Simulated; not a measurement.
Input for the program (plane-wave DFT, PAW):

```yaml
crystal:
  lattice:
    - [-2.6301383307, 2.6301383307, 4.2820301249]
    - [2.6301383307, -2.6301383307, 4.2820301249]
    - [2.6301383307, 2.6301383307, -4.2820301249]
  atoms:
    - { symbol: Si, position: [0.0, 0.0, 0.0] }
    - { symbol: Si, position: [0.75, 0.25, 0.5] }
    - { symbol: S, position: [0.375, 0.3635731395, 0.4885731395] }
    - { symbol: S, position: [0.6364268605, 0.125, 0.0114268605] }
    - { symbol: S, position: [0.875, 0.8864268605, 0.5114268605] }
    - { symbol: S, position: [0.1135731395, 0.625, 0.9885731395] }
basis:
  ecutwfc: 420
kpoints:
  mp_grid: { grid: [6, 6, 6] }
hamiltonian:
  xc: pbesol
scf:
  occupations: { method: gaussian, width: 0.02 }
output:
  forces: true
  stress: true
  eigenvalues: true
relax:
  adjacent_minimum: "off"
  f_tol: 0.01
  max_steps: 30
  cell: { stress_tol: 0.1, fix: [volume] }
```

Launched with
```bash
dft run input.yaml --threads 2 --pin off --max-ram 5120MiB --backend cpu --events-out ev --progress --plain --runs-dir out
```

Method: DFT PBEsol, scalar-relativistic, plane waves, PAW.

From the run's log, abridged:

```
Pseudopotentials: kind: paw
Pseudopotential: Si, paw, valence charge 4, recommended cutoff 420 eV (normal)
Pseudopotential: S, paw, valence charge 6, recommended cutoff 420 eV (normal)
Functional definition: PBEsol
Crystal: 6 atoms, lattice volume = 118.486 Å³
Basis set: ecut = 420 eV, 2343 PW (Γ), exchange–correlation on 80×80×80 points (8 copies of the dense FFT grid, shifted against one another)
Bands: 22, of which v1, the nominal top of the filled ones, is band 16 counted from 1 (15 counted from 0)
Symmetry: 8 space group operations
Space group: I-42d (ITA 122), of the structure as read, at distance tolerance 4.9e-5 Å
k-points: 30 of 216 (time reversal used)
Initial density: superposition of atomic densities (neutral atoms: chi_scale 0, normalization atom), corrected by the library's trained network
Initial wavefunctions: pseudopotential atomic-orbital guess
Functional: x = pbesol(κ = 0.804, μ = 0.12345679), c = pbesol(β = 0.046)
SCF iter   1: F=—  HF=-4786.359935 eV  |F-HF|=—  |Δ(HF+E_count)|=         —  Δρ=3.90e-3  dr2=2.42e-2  ethr=1.77e-3  ⟨swp⟩=7.9  Hψ=4106  notcnv=0  defer=1
SCF iter   2: F=—  HF=-4786.353128 eV  |F-HF|=—  |Δ(HF+E_count)|=   6.81e-3  Δρ=1.53e-3  dr2=2.91e-3  ethr=7.56e-5  ⟨swp⟩=2.9  Hψ=1480  notcnv=0  defer=49
SCF iter   3: F=—  HF=-4786.353453 eV  |F-HF|=—  |Δ(HF+E_count)|=   3.25e-4  Δρ=3.19e-4  dr2=1.76e-4  ethr=9.08e-6  ⟨swp⟩=2.1  Hψ=961  notcnv=0  defer=49
SCF iter   4: F=—  HF=-4786.353454 eV  |F-HF|=—  |Δ(HF+E_count)|=   1.12e-6  Δρ=1.30e-4  dr2=1.42e-5  ethr=5.50e-7  ⟨swp⟩=2.0  Hψ=951  notcnv=0  defer=49
SCF iter   5: F=—  HF=-4786.353470 eV  |F-HF|=—  |Δ(HF+E_count)|=   1.60e-5  Δρ=2.99e-5  dr2=7.68e-7  ethr=4.42e-8  ⟨swp⟩=2.0  Hψ=1080  notcnv=0  defer=49
SCF iter   6: F=-4786.353471 eV  HF=-4786.353471 eV  |F-HF|=5.31e-9  |Δ(HF+E_count)|=   4.89e-7  Δρ=2.56e-6  dr2=4.80e-9  ethr=3.13e-10  ⟨swp⟩=10.2  Hψ=3479  notcnv=0
SCF 1 converged in 6 iterations: F = -4786.353471 eV  dr2 = 4.80e-9
relax step   1: F+E_penalty+E_count = -4786.35347086 eV  Δ(F+E_penalty+E_count) = +0.000e0 eV  max|allowed force component| = 3.885e-1 eV/Å  Δτ_max = 0.0000 Å  P = +5.042 GPa  Ω = 118.486 Å³  fix = [volume]  reactions: volume +5.042 GPa (6 SCF iters, dr2 threshold 1.00e-7 eV, accepted)
Initial density: handed on by an earlier stage of this run
Initial wavefunctions: those handed on with the density
SCF iter   1: F=—  HF=-4786.377216 eV  |F-HF|=—  |Δ(HF+E_count)|=         —  Δρ=1.83e-3  dr2=3.89e-3  ethr=9.95e-6  ⟨swp⟩=2.3  Hψ=4246  notcnv=0
SCF iter   2: F=—  HF=-4786.376119 eV  |F-HF|=—  |Δ(HF+E_count)|=   1.10e-3  Δρ=7.43e-4  dr2=3.25e-4  ethr=9.95e-6  ⟨swp⟩=2.0  Hψ=1055  notcnv=0
SCF iter   3: F=—  HF=-4786.376078 eV  |F-HF|=—  |Δ(HF+E_count)|=   4.12e-5  Δρ=2.72e-4  dr2=4.21e-5  ethr=1.01e-6  ⟨swp⟩=2.1  Hψ=1111  notcnv=0
SCF iter   4: F=—  HF=-4786.376074 eV  |F-HF|=—  |Δ(HF+E_count)|=   3.72e-6  Δρ=3.72e-5  dr2=7.26e-7  ethr=1.32e-7  ⟨swp⟩=2.0  Hψ=1135  notcnv=0
SCF iter   5: F=-4786.376074 eV  HF=-4786.376074 eV  |F-HF|=2.24e-9  |Δ(HF+E_count)|=   3.54e-8  Δρ=2.05e-6  dr2=4.38e-9  ethr=2.27e-9  ⟨swp⟩=2.0  Hψ=1137  notcnv=0
SCF iter   6: F=-4786.376074 eV  HF=-4786.376074 eV  |F-HF|=1.01e-10  |Δ(HF+E_count)|=   1.08e-9  Δρ=4.38e-7  dr2=1.00e-10  ethr=1.37e-11  ⟨swp⟩=2.1  Hψ=2156  notcnv=0
SCF 2 converged in 6 iterations: F = -4786.376074 eV  dr2 = 1.00e-10
relax step   2: F+E_penalty+E_count = -4786.37607405 eV  Δ(F+E_penalty+E_count) = -2.260e-2 eV  max|allowed force component| = 6.674e-2 eV/Å  Δτ_max = 0.0257 Å  P = +3.440 GPa  Ω = 118.486 Å³  energy of the carried Pulay correction = -1.756e-18 eV  fix = [volume]  reactions: volume +3.440 GPa (6 SCF iters, dr2 threshold 6.00e-7 eV, accepted)
Basis set: ecut = 420 eV, 2351 PW (Γ), exchange–correlation on 80×80×80 points (8 copies of the dense FFT grid, shifted against one another)
SCF iter   1: F=—  HF=-4786.377743 eV  |F-HF|=—  |Δ(HF+E_count)|=         —  Δρ=6.12e-4  dr2=3.96e-4  ethr=1.10e-6  ⟨swp⟩=3.1  Hψ=4420  notcnv=0
SCF iter   2: F=—  HF=-4786.377654 eV  |F-HF|=—  |Δ(HF+E_count)|=   8.86e-5  Δρ=2.60e-4  dr2=3.79e-5  ethr=1.10e-6  ⟨swp⟩=2.0  Hψ=963  notcnv=0
SCF iter   3: F=—  HF=-4786.377671 eV  |F-HF|=—  |Δ(HF+E_count)|=   1.68e-5  Δρ=9.32e-5  dr2=5.02e-6  ethr=1.18e-7  ⟨swp⟩=2.2  Hψ=1073  notcnv=0
SCF iter   4: F=-4786.377671 eV  HF=-4786.377671 eV  |F-HF|=8.77e-9  |Δ(HF+E_count)|=   2.72e-7  Δρ=1.15e-5  dr2=7.34e-8  ethr=1.57e-8  ⟨swp⟩=2.0  Hψ=1096  notcnv=0
SCF iter   5: F=-4786.377671 eV  HF=-4786.377672 eV  |F-HF|=4.18e-10  |Δ(HF+E_count)|=   1.40e-8  Δρ=9.17e-7  dr2=8.72e-10  ethr=2.29e-10  ⟨swp⟩=2.1  Hψ=1140  notcnv=0
SCF iter   6: F=-4786.377672 eV  HF=-4786.377671 eV  |F-HF|=1.64e-11  |Δ(HF+E_count)|=  1.13e-10  Δρ=2.14e-7  dr2=2.65e-11  ethr=2.72e-12  ⟨swp⟩=1.3  Hψ=2031  notcnv=0
SCF 3 converged in 6 iterations: F = -4786.377672 eV  dr2 = 2.65e-11
relax step   3: F+E_penalty+E_count = -4786.37767150 eV  Δ(F+E_penalty+E_count) = -1.597e-3 eV  max|allowed force component| = 4.088e-3 eV/Å  Δτ_max = 0.0077 Å  P = +3.053 GPa  Ω = 118.486 Å³  fix = [volume]  reactions: volume +3.053 GPa (6 SCF iters, dr2 threshold 2.78e-7 eV, accepted)
SCF iter   1: F=—  HF=-4786.378552 eV  |F-HF|=—  |Δ(HF+E_count)|=         —  Δρ=6.01e-4  dr2=3.27e-4  ethr=8.86e-7  ⟨swp⟩=3.0  Hψ=4495  notcnv=0
SCF iter   2: F=—  HF=-4786.378503 eV  |F-HF|=—  |Δ(HF+E_count)|=   4.83e-5  Δρ=2.71e-4  dr2=4.58e-5  ethr=8.86e-7  ⟨swp⟩=2.2  Hψ=1007  notcnv=0
SCF iter   3: F=—  HF=-4786.378523 eV  |F-HF|=—  |Δ(HF+E_count)|=   2.00e-5  Δρ=7.42e-5  dr2=5.04e-6  ethr=1.43e-7  ⟨swp⟩=2.0  Hψ=1140  notcnv=0
SCF iter   4: F=—  HF=-4786.378523 eV  |F-HF|=—  |Δ(HF+E_count)|=   1.94e-7  Δρ=1.27e-5  dr2=9.16e-8  ethr=1.57e-8  ⟨swp⟩=2.4  Hψ=972  notcnv=0
SCF iter   5: F=-4786.378523 eV  HF=-4786.378523 eV  |F-HF|=1.50e-10  |Δ(HF+E_count)|=   2.33e-8  Δρ=9.87e-7  dr2=8.43e-10  ethr=2.86e-10  ⟨swp⟩=2.6  Hψ=1181  notcnv=0
SCF iter   6: F=-4786.378523 eV  HF=-4786.378523 eV  |F-HF|=2.27e-11  |Δ(HF+E_count)|=  6.55e-11  Δρ=2.38e-7  dr2=2.98e-11  ethr=2.63e-12  ⟨swp⟩=1.9  Hψ=2074  notcnv=0
SCF 4 converged in 6 iterations: F = -4786.378523 eV  dr2 = 2.98e-11
relax step   4: F+E_penalty+E_count = -4786.37852331 eV  Δ(F+E_penalty+E_count) = -8.518e-4 eV  max|allowed force component| = 2.176e-2 eV/Å  Δτ_max = 0.0048 Å  P = +2.895 GPa  Ω = 118.486 Å³  energy of the carried Pulay correction = -1.756e-18 eV  fix = [volume]  reactions: volume +2.895 GPa (6 SCF iters, dr2 threshold 6.71e-8 eV, accepted)
SCF iter   1: F=—  HF=-4786.378971 eV  |F-HF|=—  |Δ(HF+E_count)|=         —  Δρ=4.92e-4  dr2=2.02e-4  ethr=4.66e-7  ⟨swp⟩=3.0  Hψ=4521  notcnv=0
SCF iter   2: F=—  HF=-4786.378947 eV  |F-HF|=—  |Δ(HF+E_count)|=   2.38e-5  Δρ=2.27e-4  dr2=3.54e-5  ethr=4.66e-7  ⟨swp⟩=2.0  Hψ=1064  notcnv=0
SCF iter   3: F=—  HF=-4786.378964 eV  |F-HF|=—  |Δ(HF+E_count)|=   1.63e-5  Δρ=3.89e-5  dr2=2.21e-6  ethr=1.11e-7  ⟨swp⟩=2.0  Hψ=1140  notcnv=0
SCF iter   4: F=—  HF=-4786.378963 eV  |F-HF|=—  |Δ(HF+E_count)|=   3.78e-7  Δρ=1.04e-5  dr2=7.11e-8  ethr=6.92e-9  ⟨swp⟩=2.0  Hψ=989  notcnv=0
SCF iter   5: F=-4786.378963 eV  HF=-4786.378963 eV  |F-HF|=1.19e-10  |Δ(HF+E_count)|=   1.26e-8  Δρ=1.13e-6  dr2=9.53e-10  ethr=2.22e-10  ⟨swp⟩=2.9  Hψ=1204  notcnv=0
SCF iter   6: F=-4786.378963 eV  HF=-4786.378963 eV  |F-HF|=2.27e-11  |Δ(HF+E_count)|=  3.17e-10  Δρ=2.16e-7  dr2=2.51e-11  ethr=2.98e-12  ⟨swp⟩=1.7  Hψ=2062  notcnv=0
SCF 5 converged in 6 iterations: F = -4786.378963 eV  dr2 = 2.51e-11
relax step   5: F+E_penalty+E_count = -4786.37896332 eV  Δ(F+E_penalty+E_count) = -4.400e-4 eV  max|allowed force component| = 1.403e-4 eV/Å  Δτ_max = 0.0013 Å  P = +2.928 GPa  Ω = 118.486 Å³  energy of the carried Pulay correction = -5.269e-18 eV  fix = [volume]  reactions: volume +2.928 GPa (6 SCF iters, dr2 threshold 3.97e-8 eV, accepted)
Initial wavefunctions: pseudopotential atomic-orbital guess (no wavefunctions were taken with the density)
SCF iter   1: F=—  HF=-4786.378994 eV  |F-HF|=—  |Δ(HF+E_count)|=         —  Δρ=1.29e-5  dr2=1.64e-8  ethr=1.11e-6  ⟨swp⟩=3.0  Hψ=5956  notcnv=0
SCF iter   2: F=—  HF=-4786.379011 eV  |F-HF|=—  |Δ(HF+E_count)|=   1.78e-5  Δρ=6.50e-6  dr2=4.46e-9  ethr=5.14e-11  ⟨swp⟩=3.0  Hψ=1336  notcnv=0
SCF iter   3: F=—  HF=-4786.379011 eV  |F-HF|=—  |Δ(HF+E_count)|=   6.54e-8  Δρ=1.01e-6  dr2=1.15e-9  ethr=1.40e-11  ⟨swp⟩=2.1  Hψ=1139  notcnv=0
SCF iter   4: F=-4786.379011 eV  HF=-4786.379011 eV  |F-HF|=1.46e-11  |Δ(HF+E_count)|=  4.27e-10  Δρ=2.15e-7  dr2=3.94e-11  ethr=3.58e-12  ⟨swp⟩=2.1  Hψ=945  notcnv=0
SCF iter   5: F=-4786.379011 eV  HF=-4786.379011 eV  |F-HF|=4.55e-12  |Δ(HF+E_count)|=  1.82e-12  Δρ=8.87e-8  dr2=7.35e-12  ethr=1.00e-12  ⟨swp⟩=1.0  Hψ=660  notcnv=0
SCF iter   6: F=-4786.379011 eV  HF=-4786.379011 eV  |F-HF|=1.82e-12  |Δ(HF+E_count)|=  3.64e-12  Δρ=1.56e-8  dr2=1.34e-13  ethr=1.00e-12  ⟨swp⟩=1.0  Hψ=660  notcnv=0
SCF iter   7: F=-4786.379011 eV  HF=-4786.379011 eV  |F-HF|=1.82e-12  |Δ(HF+E_count)|=    0.00e0  Δρ=1.32e-9  dr2=1.11e-15  ethr=1.00e-12  ⟨swp⟩=1.0  Hψ=660  notcnv=0
SCF iter   8: F=-4786.379011 eV  HF=-4786.379011 eV  |F-HF|=1.82e-12  |Δ(HF+E_count)|=  1.82e-12  Δρ=5.58e-10  dr2=2.55e-16  ethr=1.00e-12  ⟨swp⟩=1.0  Hψ=1441  notcnv=0
SCF 6 converged in 8 iterations: F = -4786.379011 eV  dr2 = 2.55e-16
SCF converged after 8 iterations
Free energy (F): -4786.379011 eV
Harris-Foulkes:  -4786.379011 eV  (|F-HF|=1.82e-12)
Internal energy: -4786.379011 eV  (E = F + TS)
E sigma→0 (E₀):  -4786.379011 eV
Fermi energy:    6.225488 eV
--- Per-component energies (eV) ---
  E_band       = -15.438867
  E_kinetic    = 515.216086
  E_local      = -570.550388  (includes V_loc(G=0)·N_el)
  E_nonlocal   = 165.445284
  E_hartree    = 172.900898
  E_xc         = -496.199092
  E_vxc        = -446.212912  (∫ρ·V_xc dr)
  E_paw        = -3334.755317  (= ΣΔE_a)
  E_vpaw       = -25.138751  (= ΣTr[D̂ρ^β])
  E_aug_tail   = 0.000017  (compensation charges beyond the density's cutoff)
  E_ewald      = -1238.747418
  E_core_change = 0.310919  (= ΣΔE_core)
  E_smearing   =  0.000000  (= −TS)
--- Forces (eV/Å), atoms counted from 1 ---
  atom   1  Si     0.00000000     0.00000000     0.00000000
  atom   2  Si     0.00000000     0.00000000     0.00000000
  atom   3  S     -0.00015268     0.00000000     0.00000000
  atom   4  S      0.00000000     0.00015268     0.00000000
  atom   5  S      0.00015268     0.00000000     0.00000000
  atom   6  S      0.00000000    -0.00015268     0.00000000
--- Stress (GPa, compression-positive) ---
        2.914759       0.000000       0.000000
        0.000000       2.914759       0.000000
        0.000000       0.000000       2.955253
  P = ⅓ Tr σ = 2.9283 GPa (29.283 kbar)
--- Band table (eV; the first three rows and the last of 30) ---
  k-point 0: bands = ["-9.6575", "-6.9862", "-6.9862", "-6.4813", "-3.3758", "0.0253", "0.0253", "0.1861", "0.6657", "1.2320", "2.5260", "3.1496", "3.1496", "4.6759", "4.6759", "4.9994", "7.4058", "8.5296", "9.2374", "10.5772", "10.5772", "10.9739"]
  k-point 1: bands = ["-9.4814", "-7.2178", "-7.0769", "-6.5755", "-3.1700", "-0.7983", "0.0737", "0.8757", "1.1464", "1.2109", "2.8432", "3.1716", "3.2761", "4.0138", "4.5986", "4.6340", "7.8571", "9.2714", "9.6128", "10.3777", "10.5626", "11.3366"]
  k-point 2: bands = ["-8.9945", "-7.7134", "-7.2142", "-6.8779", "-2.7232", "-1.5561", "0.4241", "0.9358", "1.2331", "2.1694", "2.4804", "3.4441", "3.6173", "3.9369", "4.5191", "4.6294", "8.4330", "9.2343", "9.6851", "10.0083", "10.7179", "10.7803"]
  k-point 29: bands = ["-8.4654", "-8.4654", "-7.0987", "-7.0987", "-1.8052", "-1.8052", "0.9440", "0.9440", "2.2371", "2.2371", "2.9578", "2.9578", "3.1249", "3.1249", "4.5983", "4.5983", "7.9510", "7.9510", "8.0387", "8.0387", "10.6748", "10.6748"]
--- Relaxed structure (5 steps of the walk, 5 accepted, 1 SCFs on fresh bases) ---
  F+E_penalty+E_count = -4786.37901145 eV   max|allowed force component| = 1.527e-4 eV/Å   (the final SCF, on the basis selected at the relaxed cell)
  cell:  # Å, volume = 118.4860 Å³
    - [-2.60260007, 2.60260007, 4.37312632]
    - [2.60260007, -2.60260007, 4.37312632]
    - [2.60260007, 2.60260007, -4.37312632]
  atoms:
    - { symbol: Si, position: [0.0, 0.0, 0.0] }
    - { symbol: Si, position: [0.75000000, 0.24999999, 0.50000000] }
    - { symbol: S, position: [0.375, 0.37109214, 0.49609214] }
    - { symbol: S, position: [0.62890785, 0.12499999, 0.00390785] }
    - { symbol: S, position: [0.87500000, 0.87890785, 0.50390785] }
    - { symbol: S, position: [0.12109214, 0.625, 0.99609214] }
```

The relaxation met its thresholds.

It took 27 s on 2 threads of Intel(R) Xeon(R) Platinum 8259CL CPU @ 2.50GHz (Skylake/Cascade Lake), with other jobs on the host, peak memory 0.45 GiB.